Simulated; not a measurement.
# Ti2Pd on a mismatched substrate

All numbers below come from an electronic-structure code, DFT PBE, scalar-relativistic, plane waves, PAW. Settings: 420 eV cutoff, 12×12×4 k-mesh, Gaussian smearing of 0.10 eV, no spin polarisation.

The relaxed crystal:

```
Ti Pd
1.0
     3.12218    0.00000    0.00000
     0.00000    3.12218    0.00000
     0.00000    0.00000    9.97138
Ti Pd
4 2
Cartesian
  0.0000 0.0000 3.3463
  1.5611 1.5611 1.6394
  1.5611 1.5611 8.3319
  0.0000 0.0000 6.6251
  0.0000 0.0000 0.0000
  1.5611 1.5611 4.9857
```

The a-b plane is strained alike in both directions, as on a substrate, while c and the atoms relax within the symmetry that the strain leaves. Stress is positive in compression; energies are free energies at the smearing used, per atom. In a metal the modulus and the response of c depend on the k mesh and the smearing, and in simple metals such as Al they can be off by tens of per cent.

| strain (%) | c (Å) | σ in plane (GPa) | ΔE (meV/atom) |
| --- | --- | --- | --- |
| -3.0 | 10.5140 | 2.59 | 9.86 |
| -2.0 | 10.3015 | 2.24 | 4.77 |
| -1.0 | 10.1291 | 1.19 | 1.18 |
| +0.0 | 9.9714 | -0.05 | 0.00 |
| +1.0 | 9.8430 | -1.64 | 1.70 |
| +2.0 | 9.7271 | -3.37 | 6.71 |

Problem. Get the biaxial modulus twice, from the stresses and from the energies of the innermost pair.

Solution. From stress: M = −Δσ/Δε = (1.19 − (-1.64)) / 0.020 = 142 GPa. Two in-plane directions each store σε/2, so the energy density is Mε²: M = (mean ΔE)/(V ε²) = 1.44 meV / (16.200 Å³ × 0.010²) × 0.16022 GPa Å³/meV = 142 GPa. The two agree.

Problem. How well does Mε², with M from the stresses, predict the outermost points?

Solution. 12.9 meV predicted against 9.9 computed at -3.0 %; 5.7 meV predicted against 6.7 computed at +2.0 %. Stretching costs more than compression here, the less common case.

Problem. How does c respond, and up to what thickness can a film with 1 % or 2 % misfit stay coherent on a thick substrate?

Solution. c answers with ε_c = −1.43 ε. In an isotropic solid that ratio is 2ν/(1 − ν), so ν = r/(2 + r) = 0.42. A film of thickness h stores Mε²h per area, 14.2 mJ/m² per nm at 1 %. The Matthews–Blakeslee balance for pure edge misfit dislocations, h = b/(8πf(1 + ν)) × (ln(h/b) + 1), with b taken as the in-plane vector a = 3.12 Å, solved by iteration, gives 2.8 nm at f = 1 % and 0.9 nm at 2 %. This is an isotropic estimate in which the moduli cancel; the real Burgers vector, glide system, anisotropy and slow kinetics can shift it by a factor of a few, mostly upward.

Wall time of the runs with 6 atoms in the input, where recorded: PBE single point, 18 s; PBE cell relaxation (5 runs), 86 s to 1.9 min each. They ran on one thread (processor not recorded). This isn't a like-for-like benchmark. The program was a development build.
